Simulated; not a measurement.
The cell is InO₂H (Pnnm) from a database structure; cell and atoms were relaxed with r2SCAN. The symmetry is Pnnm (No. 58, orthorhombic); a = 4.519 Å, b = 5.272 Å, c = 3.286 Å in the conventional setting, 9.79 Å³ an atom. In is surrounded by 6 O at 2.18–2.19 Å; H is surrounded by 2 O at 1.21 Å; O is surrounded by 1 H at 1.21 Å and 3 In at 2.18–2.19 Å.

```
CELL_PARAMETERS angstrom
4.51943 0.00000 0.00000
0.00000 5.27232 0.00000
0.00000 0.00000 3.28557
ATOMIC_POSITIONS crystal
In 0.50000 0.50000 0.50000
In 0.00000 0.00000 0.00000
H 0.50000 0.00000 0.50000
H 0.00000 0.50000 0.00000
O 0.27969 0.86930 0.50000
O 0.72031 0.13070 0.50000
O 0.22031 0.36930 0.00000
O 0.77969 0.63070 0.00000
```

4 runs of the program on this cell differ in the functional (and in the settings that go with it). Levels are in eV from each run's valence top; v1 is the last filled band, c1 the first empty one.

Run A, mean stress -1.1 GPa (compression positive):

| point | v5 | v3 | v1 | c1 | c2 | c3 |
| --- | --- | --- | --- | --- | --- | --- |
| Γ | -0.36 | -0.19 | 0.00 | 4.40 | 9.54 | 9.75 |
| X | -0.95 | -0.56 | -0.49 | 7.30 | 7.30 | 9.56 |
| S | -1.42 | -0.60 | -0.21 | 8.48 | 8.48 | 9.07 |
| Y | -1.94 | -0.69 | -0.03 | 7.41 | 7.41 | 11.86 |

Run B, mean stress -1.0 GPa (compression positive):

| point | v5 | v3 | v1 | c1 | c2 | c3 |
| --- | --- | --- | --- | --- | --- | --- |
| Γ | -0.37 | -0.19 | 0.00 | 3.68 | 8.77 | 9.00 |
| X | -0.94 | -0.56 | -0.49 | 6.54 | 6.54 | 8.82 |
| S | -1.41 | -0.59 | -0.21 | 7.71 | 7.71 | 8.33 |
| Y | -1.93 | -0.68 | -0.03 | 6.65 | 6.65 | 11.11 |

Run C, mean stress 0.0 GPa (compression positive):

| point | v5 | v3 | v1 | c1 | c2 | c3 |
| --- | --- | --- | --- | --- | --- | --- |
| Γ | -0.36 | -0.20 | 0.00 | 2.68 | 7.57 | 8.02 |
| X | -0.89 | -0.55 | -0.48 | 5.47 | 5.47 | 7.78 |
| S | -1.34 | -0.57 | -0.18 | 6.54 | 6.54 | 7.28 |
| Y | -1.83 | -0.66 | -0.03 | 5.56 | 5.56 | 10.06 |

Run D, mean stress +6.3 GPa (compression positive):

| point | v5 | v3 | v1 | c1 | c2 | c3 |
| --- | --- | --- | --- | --- | --- | --- |
| Γ | -0.37 | -0.20 | 0.00 | 2.10 | 6.90 | 7.32 |
| X | -0.92 | -0.57 | -0.46 | 4.83 | 4.83 | 7.14 |
| S | -1.33 | -0.55 | -0.20 | 5.86 | 5.86 | 6.66 |
| Y | -1.81 | -0.68 | -0.03 | 4.95 | 4.95 | 9.31 |

Question: Match the runs to PBE, r2SCAN, HSE06, PBE0.

Answer: A is PBE0, B is HSE06, C is r2SCAN, D is PBE. In order of the gap: PBE 2.10, r2SCAN 2.68, HSE06 3.68, PBE0 4.40 eV. The stress vanishes for r2SCAN, which relaxed the cell.

Calculated for a static, non-magnetic cell.

The runs are scalar-relativistic, without spin-orbit coupling.

The program warns that its thresholds are loose for a hybrid's stress.

The meshes of the hybrids are coarse, so their gaps aren't converged to the digits shown.

Wall times with 8 atoms in the input: PBE band structure, 6.4 s; r2SCAN single point, 8.9 s; PBE relaxation, 16 s; r2SCAN relaxation, 30 s; HSE06 single point, 68 s; PBE0 single point, 68 s. They ran on 4 threads of Arm Neoverse V1. Launch command: `dft run input.yaml --threads 4 --pin off --max-ram 5529MiB --backend cpu --events-out ev --progress --plain --runs-dir out`. The times give a sense of scale, and aren't a controlled comparison. The hosts were shared, so the times are rough. The program was a development build.
